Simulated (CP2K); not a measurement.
Runs of CP2K 2026.2 on CrB2. The structure is hexagonal, space group P6/mmm (No. 191). Conventional cell: a = 2.970 Å, b = 2.970 Å, c = 3.070 Å, α = 90.00°, β = 90.00°, γ = 120.00°. Around Cr (site symmetry 6/mmm) lie 12 B at 2.30 Å. B (site symmetry -6m2) is surrounded by 3 B at 1.71 Å. 

| level | potentials or basis | smearing | EPS_DEFAULT | NGRIDS | points a segment of the path (NPOINTS) | bands added on the path | CUTOFF of the grids | gap on the mesh (eV) | pressure (GPa) | moment (μB) |
| --- | --- | --- | --- | --- | --- | --- | --- | --- | --- | --- |
| r2SCAN | POTENTIAL_UZH Cr GTH-SCAN-q14, B GTH-SCAN-q3; TZVP-MOLOPT-SCAN-GTH basis | fermi-dirac 0.01 eV | 1.0E-9 | 4 | 10 | 4 | 675 Ry | none | 6.3 | 2.12 |
| r2SCAN | POTENTIAL_UZH Cr GTH-SCAN-q14, B GTH-SCAN-q3; TZVP-MOLOPT-SCAN-GTH basis | fermi-dirac 0.0259 eV | 1.0E-9 | 5 | 6 | 6 | 675 Ry | none | 6.3 | 2.12 |
| SCAN | POTENTIAL_UZH Cr GTH-SCAN-q14, B GTH-SCAN-q3; TZVP-MOLOPT-SCAN-GTH basis | fermi-dirac 0.01 eV | 1.0E-10 | 4 | 8 | 2 | 675 Ry | none | (a) | 2.12 |
| LDA | GTH_POTENTIALS Cr GTH-PADE-q14, B GTH-PADE-q3; TZVP-MOLOPT-SR-GTH, TZVP-MOLOPT-PBE-GTH basis | fermi-dirac 0.05 eV | 1.0E-10 | 4 | 8 | 6 | 500 Ry | none | -17.7 | 1.32 |
| TASK | POTENTIAL_UZH Cr GTH-SCAN-q14, B GTH-SCAN-q3; TZVP-MOLOPT-SCAN-GTH basis | fermi-dirac 0.01 eV | 1.0E-9 | 4 | 8 | 2 | 675 Ry | none | - | 2.24 |

Alike in all rows: task band structure; spin collinear, ferromagnetic start; cell as given; k mesh 10 × 10 × 9.

Problem. Fill in the values left out.

Solution. (a) 2.7.

Caveats: the basis of atomic orbitals isn't converged, which shifts pressures, moduli and gaps; a cell with one magnetic atom can't hold antiferromagnetic order, which such compounds often take; so large a pressure means that the cell lies far from this level's equilibrium, or that cutoff or potentials fall short (some runs); the gradient functional as typed is unsteady where the spins cancel, so forces, pressure and what rests on them aren't listed (some runs); the potentials were made for another functional, which shifts forces and pressure (some runs).

A k mesh can miss the band edges.

A gap of «none» marks a metal or a gap under the smearing width.

Not every run made on this cell is shown here.

Wall time of the runs with 3 atoms in the input: r2SCAN band structure (2 runs), 8 to 13 min each; TASK band structure, 11 min; SCAN band structure, 13 min; LDA band structure, 13 min. They ran on one thread of various AMD EPYC and Arm Neoverse processors. Launch command: `OMP_NUM_THREADS=1 cp2k.psmp -i crb2_bands.inp -o crb2_bands.out`. The times give a sense of scale, and aren't a controlled comparison. The hosts were shared with other jobs.
